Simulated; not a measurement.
## ScS on a mismatched substrate

All numbers below come from DFT PBE, scalar-relativistic, plane waves, PAW. Run with 420 eV cutoff, 12×12×8 k-mesh, Gaussian smearing of 0.10 eV, no spin polarisation.

Reference structure (relaxed):

```
CELL_PARAMETERS angstrom
2.60896 2.60896 0.00000
-2.60896 2.60896 0.00000
0.00000 0.00000 5.21792
ATOMIC_POSITIONS crystal
Sc 0.50000 0.50000 0.00000
Sc 0.00000 0.00000 0.50000
S 0.00000 0.00000 0.00000
S 0.50000 0.50000 0.50000
```

The a-b plane is strained alike in both directions, as on a substrate, while c and the atoms relax within the symmetry that the strain leaves. Stress is positive in compression; energies are free energies at the smearing used, per atom. In a metal the modulus and the response of c depend on the k mesh and the smearing, and in simple metals such as Al they can be off by tens of per cent.

```
strain (%) c (Å)  σ in plane (GPa)  ΔE (meV/atom)
      -4.5  5.2800             15.71          69.06
      -3.0  5.2595              9.44          28.72
      -1.5  5.2402              4.22           6.66
      +0.0  5.2179             -0.05           0.00
      +1.5  5.1952             -3.52           6.19
      +3.0  5.1721             -6.31          22.97
      +4.5  5.1518             -8.61          48.58
```

**Question.** Get the biaxial modulus twice, from the stresses and from the energies of the innermost pair.

**Answer.** From stress: M = −Δσ/Δε = (4.22 − (-3.52)) / 0.030 = 258 GPa. Two in-plane directions each store σε/2, so the energy density is Mε²: M = (mean ΔE)/(V ε²) = 6.42 meV / (17.758 Å³ × 0.015²) × 0.16022 GPa Å³/meV = 258 GPa. The two agree.

**Question.** How well does Mε², with M from the stresses, predict the outermost points?

**Answer.** 57.9 meV predicted against 69.1 computed at -4.5 %; 57.9 meV predicted against 48.6 computed at +4.5 %. Compression costs more than stretching, the usual sign of bonds that stiffen as they shorten.

**Question.** How does c respond, and up to what thickness can a film with 1 % or 2 % misfit stay coherent on a thick substrate?

**Answer.** c answers with ε_c = −0.29 ε. In an isotropic solid that ratio is 2ν/(1 − ν), so ν = r/(2 + r) = 0.13. A film of thickness h stores Mε²h per area, 25.8 mJ/m² per nm at 1 %. The Matthews–Blakeslee balance for pure edge misfit dislocations, h = b/(8πf(1 + ν)) × (ln(h/b) + 1), with b taken as the in-plane vector a = 3.69 Å, solved by iteration, gives 4.6 nm at f = 1 % and 1.6 nm at 2 %. This is an isotropic estimate in which the moduli cancel; the real Burgers vector, glide system, anisotropy and slow kinetics can shift it by a factor of a few, mostly upward.

Wall-clock times with 4 atoms in the input, where recorded: PBE single point, 6.7 s; PBE cell relaxation (6 runs), 36 to 61 s each. They ran on one thread (processor not recorded). Each time covers all that its run computed. The program was a development build.
